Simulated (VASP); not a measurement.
## MgSe under changes of volume

One of the cells (26.827 Å³/atom); the others are scaled copies at fixed shape and fractional positions:

```
Se Mg
1.0
     4.24942    0.00000    0.00000
    -2.12471    3.68011    0.00000
     0.00000    0.00000    6.86186
Se Mg
2 2
Cartesian
  0.0000 2.4534 2.5848
  2.1247 1.2267 6.0157
  0.0000 2.4534 6.8503
  2.1247 1.2267 3.4194
```

The cell comes from a database or a generator and needn't be the stable form of this composition.

```yaml
Program: VASP 6.6.1
Functional: PBE
Potentials_or_basis: VASP PAW PBE potentials, release 64 (Se, Mg)
Cutoff: 520 eV
k_mesh: 7 × 7 × 4
Occupations: fermi-dirac, width 0.05 eV
Spin: no spin polarisation
```

| volume (Å³/atom) | energy over the lowest point (meV/atom) | pressure (GPa) | gap on the mesh (eV) | largest force (eV/Å) |
| --- | --- | --- | --- | --- |
| 24.723 | 28.84 | 4.6 | 2.94 | 0.018 |
| 25.249 | 16.01 | 3.3 | 2.84 | 0.015 |
| 25.775 | ? | ? | ? | ? |
| 26.827 | 0.00 | 0.1 | 2.57 | 0.008 |
| 27.353 | 1.00 | -0.7 | 2.49 | 0.006 |
| 27.879 | 4.67 | -1.5 | 2.41 | 0.005 |

Task: What does the run at 25.775 Å³/atom give?

Result: Energy over the lowest point 7.17 meV/atom; pressure 2.1 GPa; gap on the mesh 2.75 eV; largest force 0.013 eV/Å.

Worked out: A Birch-Murnaghan fit of order 3 (a polynomial in V^(-2/3)) to the other rows has its minimum at 26.90 Å³/atom with B0 = V·E''(V) = 45 GPa and B' = 4.1 at fixed shape and positions, which overstates the stiffness. It gives 7.18 meV/atom at 25.775 Å³/atom, against the run's 7.17, and -dE/dV = 2.1 GPa, against 2.1. A straight line through the other rows of the gap, of slope -4.41 eV per unit of ln V (its deformation potential), gives 2.75 eV, against the run's 2.75.

Energies are extrapolated to zero smearing.

Spin-orbit coupling on Se is left out.

Run times: 6 timed runs behind this (PBE equation of state; inputs of 4 atoms) took 41 to 78 s of wall time each (median 50 s), on one MPI rank of Intel Xeon Platinum 8375C (Ice Lake). Launch command: `mpirun -np 1 vasp_std > vasp.out`. The hosts were shared with other jobs.
